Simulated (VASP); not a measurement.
# Plane-wave cutoff (eV) for one kind of calculation, energy against forces

VASP 6.6.1, self-consistent run with PBEsol. Wanted: energy within 10 meV/atom; forces within 0.05 eV/Å.

How a row was found: one setting at a time is tightened, the rest of the input stays as it is, and the loosest value from which all tighter runs agree with the tightest within half of the tolerance is taken.

In 7 of the 9 materials the energy asks for a tighter value than the forces, in 1 it is the other way round, and in 1 both need the same.

| Material | Energy: plane-wave cutoff (eV) | Forces: plane-wave cutoff (eV) |
|---|---|---|
| Al (P1) | 280 | ≤ 220 |
| Ag₂O (P1) | 400 | ≤ 360 |
| MgF₂ (P1) | 460 | 460 |
| ZrO₂ (P1) | 460 | 400 |
| Sr (P1) | 260 | ≤ 210 |
| LiCl (I4mm) | 500 | ≤ 400 |
| BaZrO₃ (P1) | 460 | 400 |
| BeSe (P1) | 250 | ≤ 220 |
| PtS₂ (P1) | 260 | 300 |

A ≤ means that even the loosest run tried was enough; a > means that the value before the tightest run was still off, so the need isn't settled.

## The tuned input of one series: Al (P1), self-consistent run

PBEsol; PAW potentials Al (PBE set).

INCAR:
```
SYSTEM = Al
ALGO = Normal
EDIFF = 1E-6
ENCUT = 280
GGA = PS
GGA_COMPAT = .FALSE.
ISIF = 2
ISMEAR = 1
ISYM = 0
KPAR = 2
LASPH = .TRUE.
LCHARG = .FALSE.
LREAL = Auto
LWAVE = .FALSE.
NCORE = 2
NELM = 120
PREC = Normal
ROPT = -0.0005
SIGMA = 0.1
```

KPOINTS:
```
k-points
0
Gamma
  4 4 2
```

POSCAR:
```
Al
1.0
    5.6249107030      0.0000000000      0.0000000000
   -2.8124553514      4.8713155628      0.0000000000
    0.0000000000      0.0000000000     14.6005500000
Al
24
Direct
    0.1715070000      0.3357820000      0.0861620000
    0.1552570000      0.3296260000      0.4147660000
    0.1644130000      0.3263800000      0.7534490000
    0.1705560000      0.8336220000      0.0817930000
    0.1588030000      0.8239060000      0.4142150000
    0.1668700000      0.8344240000      0.7477240000
    0.6803570000      0.3447430000      0.0806110000
    0.6610950000      0.3256580000      0.4122450000
    0.6749900000      0.3255030000      0.7507570000
    0.6599870000      0.8240180000      0.0844210000
    0.6672200000      0.8327600000      0.4181070000
    0.6712110000      0.8340220000      0.7486490000
    0.3317790000      0.1624720000      0.2513880000
    0.3335430000      0.1712170000      0.5836940000
    0.3300080000      0.1605870000      0.9157420000
    0.3269000000      0.6707510000      0.2500790000
    0.3400600000      0.6644880000      0.5835430000
    0.3306500000      0.6616500000      0.9182910000
    0.8285720000      0.1705940000      0.2454800000
    0.8284330000      0.1646970000      0.5823240000
    0.8282660000      0.1569870000      0.9132470000
    0.8415960000      0.6660680000      0.2481430000
    0.8260570000      0.6656840000      0.5847650000
    0.8342390000      0.6684030000      0.9147520000
```

Commands:
```
cat potpaw_PBE.64/Al/POTCAR > POTCAR
mpirun -np 8 vasp_std > vasp.out
```

Space groups are those of the cells as run; some cells were distorted on purpose.

Cost: 9 timed runs behind this (PBEsol relaxation; inputs of 2 to 48 atoms) took 5.8 to 25 min of wall time each (median 14 min), on 1 to 8 MPI ranks of various AMD EPYC and Intel Xeon processors. The hosts were shared with other jobs, which can slow a run.
